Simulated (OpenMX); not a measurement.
# CdS (Fm-3m) in OpenMX: single point with PBE

Aim: the single point of CdS with PBE.

All numbers are computed with OpenMX 3.8.5; they aren't measurements. Logs are shortened: lines on timing, memory, paths and dates and some standing lists are left out, and cuts for length are marked.

### 1 The undisturbed crystal

The structure is cubic, space group Fm-3m (No. 225). Conventional cell: a = 5.506 Å, b = 5.506 Å, c = 5.506 Å, α = 90.00°, β = 90.00°, γ = 90.00°. Around Cd (site symmetry m-3m) lie 6 S at 2.75 Å. Around S (site symmetry m-3m) lie 6 Cd at 2.75 Å.

Measurements of this composition are mostly on another form, of space group No. 186.

### 2 Single point, PBE (atom 2 moved by [0.0, -0.0354, -0.0354] A)

Contents of CdS.dat:

```
System.CurrrentDirectory             ./
System.Name                          CdS
DATA.PATH                            ./DFT_DATA13
level.of.stdout                      1
level.of.fileout                     0
Species.Number                       2
<Definition.of.Atomic.Species
  Cd  Cd7.0-s3p2d1           Cd_PBE13
  S   S7.0-s2p2d1            S_PBE13
Definition.of.Atomic.Species>

Atoms.Number                         2
Atoms.SpeciesAndCoordinates.Unit     AU
<Atoms.SpeciesAndCoordinates
    1  Cd    0.0000000000    0.0000000000    0.0000000000   6.000  6.000
    2  S     5.2028771143    5.1360652065    5.1360652065   3.000  3.000
Atoms.SpeciesAndCoordinates>

Atoms.UnitVectors.Unit               AU
<Atoms.UnitVectors
     0.0000000000    5.2028771143    5.2028771143
     5.2028771143    0.0000000000    5.2028771143
     5.2028771143    5.2028771143    0.0000000000
Atoms.UnitVectors>

scf.XcType                           GGA-PBE
scf.SpinPolarization                 off
scf.ElectronicTemperature            580.226
scf.energycutoff                     700.0
scf.maxIter                          100
scf.EigenvalueSolver                 band
scf.Kgrid                            6 6 6
scf.Mixing.Type                      rmm-diisk
scf.Init.Mixing.Weight               0.05
scf.Min.Mixing.Weight                0.001
scf.Max.Mixing.Weight                0.3
scf.Mixing.History                   25
scf.Mixing.StartPulay                8
scf.criterion                        1.0e-8
MD.Type                              nomd
scf.eigen.lib                        elpa1
scf.lapack.dste                      dsteqr
scf.fixed.grid                       -2.497381014864 -2.497381014864 -2.497381014864
```

Potentials or basis: OpenMX 2013 PBE set, Cd7.0-s3p2d1, S7.0-s2p2d1, grid cutoff 700 Ry.

Run with:

```bash
openmx CdS.dat -nt 1 > CdS.std
```

CdS.out:

```text
Required cutoff energy (Ryd) for 3D-grids = 700.0000
      Used cutoff energy (Ryd) for 3D-grids = 683.6186, 683.6186, 683.6186
  Num. of grids of a-, b-, and c-axes = 50, 50, 50

  Num.Grid1.    50
  Num.Grid2.    50
  Num.Grid3.    50

  Cell_Volume =    281.683041338609 (Bohr^3)
  GridVol     =      0.002253464331 (Bohr^3)
  Cell vectors (bohr) of the grid cell (gtv)
    gtv_a =  0.000000000000,  0.104057542286,  0.104057542286
    gtv_b =  0.104057542286,  0.000000000000,  0.104057542286
    gtv_c =  0.104057542286,  0.104057542286,  0.000000000000
    |gtv_a| =  0.147159587568
    |gtv_b| =  0.147159587568
    |gtv_c| =  0.147159587568

***********************************************************

***********************************************************
                  SCF history at MD= 1
***********************************************************

   SCF=   1  NormRD=  1.000000000000  Uele= -7.305155761900
   SCF=   2  NormRD=  1.187029892213  Uele= -7.331703591923
   SCF=   3  NormRD=  1.141306350805  Uele= -7.340623575523
   SCF=   4  NormRD=  0.571480617811  Uele= -7.457488429797
   SCF=   5  NormRD=  0.297816923708  Uele= -7.532333767197
   SCF=   6  NormRD=  0.185115599297  Uele= -7.574219664460
   SCF=   7  NormRD=  0.126828443179  Uele= -7.598540448054
   SCF=   8  NormRD=  0.089581602128  Uele= -7.613150580886
   SCF=   9  NormRD=  0.010524603677  Uele= -7.637807303718
   SCF=  10  NormRD=  0.000789990258  Uele= -7.638819530771
   SCF=  11  NormRD=  0.000041103290  Uele= -7.638275564177
   SCF=  12  NormRD=  0.000001847411  Uele= -7.638271800509
   SCF=  13  NormRD=  0.000000656185  Uele= -7.638271572191
   SCF=  14  NormRD=  0.000000102812  Uele= -7.638271524343
   SCF=  15  NormRD=  0.000000006574  Uele= -7.638271515053

***********************************************************
        Total energy (Hartree) at MD = 1
***********************************************************

  Uele.         -7.638271515053

  Ukin.         43.125703209023
  UH0.        -715.515325669874
  UH1.           0.017639831170
  Una.         -35.682692721593
  Unl.          -1.408351782842
  Uxc0.         -9.019840594486
  Uxc1.         -9.019840594486
  Ucore.       663.638674668589
  Uhub.          0.000000000000
  Ucs.           0.000000000000
  Uzs.           0.000000000000
  Uzo.           0.000000000000
  Uef.           0.000000000000
[... 82 lines left out ...]
    2   -0.48316640245233  -0.48316640245233
    3   -0.47563596263950  -0.47563596263950
    4   -0.47012868132231  -0.47012868132231
    5   -0.46931734552985  -0.46931734552985
    6   -0.44813871732760  -0.44813871732760
    7   -0.33912387091297  -0.33912387091297
    8   -0.27676810941236  -0.27676810941236
    9   -0.26325360167796  -0.26325360167796
   10   -0.16833923486833  -0.16833923486833
   11    0.12393499443501   0.12393499443501
   12    0.16517163814462   0.16517163814462
   13    0.20462960701236   0.20462960701236
   14    0.23677112780199   0.23677112780199
   15    0.35586015968030   0.35586015968030
   [... 12 higher levels ...]

***********************************************************
                   Mulliken populations
***********************************************************

  Total spin moment (muB)   0.000000000

                    Up spin      Down spin     Sum           Diff
      1   Cd      5.796288323  5.796288323  11.592576646   0.000000000
      2    S      3.203711677  3.203711677   6.407423354   0.000000000

 Sum of MulP: up   =     9.00000 down          =     9.00000
              total=    18.00000 ideal(neutral)=    18.00000

  Decomposed Mulliken populations

    1   Cd          Up spin      Down spin     Sum           Diff
            multiple
  s           0    0.426129795  0.426129795   0.852259590   0.000000000
   sum over m      0.426129795  0.426129795   0.852259590   0.000000000
  s           1   -0.005489762 -0.005489762  -0.010979525   0.000000000
   sum over m     -0.005489762 -0.005489762  -0.010979525   0.000000000
  s           2   -0.001963407 -0.001963407  -0.003926815   0.000000000
   sum over m     -0.001963407 -0.001963407  -0.003926815   0.000000000
   sum over m+mul  0.418676625  0.418676625   0.837353251   0.000000000
  px          0    0.135154565  0.135154565   0.270309130   0.000000000
  py          0    0.135226321  0.135226321   0.270452643   0.000000000
  pz          0    0.135226296  0.135226296   0.270452591   0.000000000
   sum over m      0.405607182  0.405607182   0.811214364   0.000000000
  px          1   -0.004680981 -0.004680981  -0.009361961   0.000000000
  py          1   -0.004696023 -0.004696023  -0.009392045   0.000000000
  pz          1   -0.004696024 -0.004696024  -0.009392047   0.000000000
   sum over m     -0.014073027 -0.014073027  -0.028146053   0.000000000
   sum over m+mul  0.391534155  0.391534155   0.783068310   0.000000000
  d3z^2-r^2   0    0.995855394  0.995855394   1.991710788   0.000000000
  dx^2-y^2    0    0.995875038  0.995875038   1.991750077   0.000000000
  dxy         0    0.998120262  0.998120262   1.996240524   0.000000000
  dxz         0    0.998120262  0.998120262   1.996240523   0.000000000
  dyz         0    0.998106586  0.998106586   1.996213173   0.000000000
   sum over m      4.986077542  4.986077542   9.972155084   0.000000000
   sum over m+mul  4.986077542  4.986077542   9.972155084   0.000000000

    2    S          Up spin      Down spin     Sum           Diff
            multiple
  s           0    0.928972235  0.928972235   1.857944469   0.000000000
   sum over m      0.928972235  0.928972235   1.857944469   0.000000000
  s           1    0.012396598  0.012396598   0.024793195   0.000000000
   sum over m      0.012396598  0.012396598   0.024793195   0.000000000
   sum over m+mul  0.941368832  0.941368832   1.882737664   0.000000000
  px          0    0.738375123  0.738375123   1.476750246   0.000000000
  py          0    0.738337450  0.738337450   1.476674901   0.000000000
  pz          0    0.738337410  0.738337410   1.476674819   0.000000000
   sum over m      2.215049983  2.215049983   4.430099966   0.000000000
  px          1    0.001287228  0.001287228   0.002574456   0.000000000
  py          1    0.001323499  0.001323499   0.002646999   0.000000000
  pz          1    0.001323499  0.001323499   0.002646997   0.000000000
   sum over m      0.003934226  0.003934226   0.007868452   0.000000000
   sum over m+mul  2.218984209  2.218984209   4.437968418   0.000000000
  d3z^2-r^2   0    0.012864094  0.012864094   0.025728189   0.000000000
  dx^2-y^2    0    0.012848825  0.012848825   0.025697650   0.000000000
  dxy         0    0.005875884  0.005875884   0.011751769   0.000000000
  dxz         0    0.005875884  0.005875884   0.011751768   0.000000000
  dyz         0    0.005893948  0.005893948   0.011787896   0.000000000
   sum over m      0.043358636  0.043358636   0.086717272   0.000000000
   sum over m+mul  0.043358636  0.043358636   0.086717272   0.000000000

***********************************************************
       xyz-coordinates (Ang) and forces (Hartree/Bohr)
***********************************************************

<coordinates.forces
  2
    1    Cd     0.00000   0.00000   0.00000   0.000018886622 -0.001088366649 -0.001088366526
    2     S     2.75324   2.71789   2.71789  -0.000018921035  0.001091932640  0.001091932547
coordinates.forces>

***********************************************************
       Fractional coordinates of the final structure
***********************************************************

     1     Cd     0.00000000000000   0.00000000000000   0.00000000000000
     2      S     0.48715866119221   0.50000000000000   0.50000000000000
```

CdS.std:

```text
*******************************************************
 Welcome to OpenMX   Ver. 3.8.5
 Copyright (C), 2002-2014, T. Ozaki
 OpenMX comes with ABSOLUTELY NO WARRANTY.
 This is free software, and you are welcome to
 redistribute it under the constitution of the GNU-GPL.
*******************************************************
[... 203 lines left out ...]
  Uzs   =       0.000000000000
  Uzo   =       0.000000000000
  Uef   =       0.000000000000
  UvdW  =       0.000000000000
  Utot  =     -63.864033654500

*******************************************************
             MD or geometry opt. at MD = 1
*******************************************************

outputting data on grids to files...

The calculation was normally finished.
```

It took 1.9 min on 1 thread of Intel Xeon Platinum 8488C (Sapphire Rapids), shared host; peak memory 0.98 GiB.

What came out:

* Free energy: -1737.8291 eV
* Largest force: 0.079 eV/Å
* Mulliken charges: Cd +0.41; S -0.41 e

Forces in eV/Å, atoms in the order of the input:
```
Cd   0.001 -0.056 -0.056
S   -0.001  0.056  0.056
```

Caveat: Mulliken charges move with the basis; the shifted mesh misses Γ and other band edges, so no gap is listed; the basis of atomic orbitals isn't converged, which shifts pressures, moduli and gaps.
